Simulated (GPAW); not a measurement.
Here is a GPAW 26.7.0 calculation.

Contents of run.py:

```python
from ase import Atoms
from ase.dft.bandgap import bandgap
from ase.io import write
from ase.units import GPa
from gpaw import GPAW, PW, setup_paths

setup_paths.insert(0, '.')

atoms = Atoms(['Mo', 'Mo', 'C'],
              cell=[[3.0560497016, 0.0, 0.0],
                    [-1.5280248508, 2.6466166768, 0.0],
                    [0.0, 0.0, 4.63895685]],
              scaled_positions=[[0.6666666667, 0.3333333333, 0.75023157],
                                [0.3333333333, 0.6666666667, 0.24976843],
                                [0.0, 0.0, 0.5]],
              pbc=True)

calc = GPAW(mode=PW(800),
            xc='PBEsol',
            kpts={'size': (7, 7, 4), 'gamma': True},
            occupations={'name': 'fermi-dirac', 'width': 0.05},
            setups={'Mo': ':d,3.0'},
            nbands=30,
            convergence={'density': 1e-05, 'energy': 1e-05},
            maxiter=150,
            txt='gpaw.txt')
atoms.calc = calc
energy = atoms.get_potential_energy()
forces = atoms.get_forces()
stress = atoms.get_stress()
calc.write('gs.gpw')
write('result.traj', atoms)
print(f'Energy: {energy:.6f} eV')
print('Forces (eV/A):')
print(forces.round(4))
print('Stress (GPa):', (stress / GPa).round(3))
print('Fermi level:', round(calc.get_fermi_level(), 4), 'eV')
print(f'Gap: {bandgap(calc)[0]:.4f} eV, direct: {bandgap(calc, direct=True)[0]:.4f} eV')

path = atoms.cell.bandpath('GMKGALHA,LM,KH', npoints=60, eps=1e-4)
bs_calc = calc.fixed_density(kpts=path, symmetry='off', nbands=43,
                             convergence={'bands': 'CBM+6.0', 'eigenstates': 1e-6}, txt='bands.txt')
bs = bs_calc.band_structure()
bs.write('bs.json')
print(f'Gap on the path: {bandgap(bs_calc)[0]:.4f} eV')
```

Potentials or basis: PAW data sets generated in the run's folder for this functional, pw.

Launch:

```sh
$ gpaw-setup -f PBEsol C Mo
$ OMP_NUM_THREADS=1 python run.py
```

Task: Predict the band gap along the path.

Result: None (metal or under the smearing width).

Task: What does it give for the pressure?

Result: -5.6 GPa.

Stress tensor (GPa, compression positive):
```
-5.62  0.00  0.00
 0.00 -5.62  0.00
 0.00  0.00 -5.52
```

Caveat: U without spin polarisation on a metal has little footing; the U is typed as a test and isn't derived for this compound.

Timing: the PBEsol+U band structure behind this (3 atoms in its input) needed 68 s of wall time on one thread of Arm Neoverse V1. The host was shared, so the time is rough.
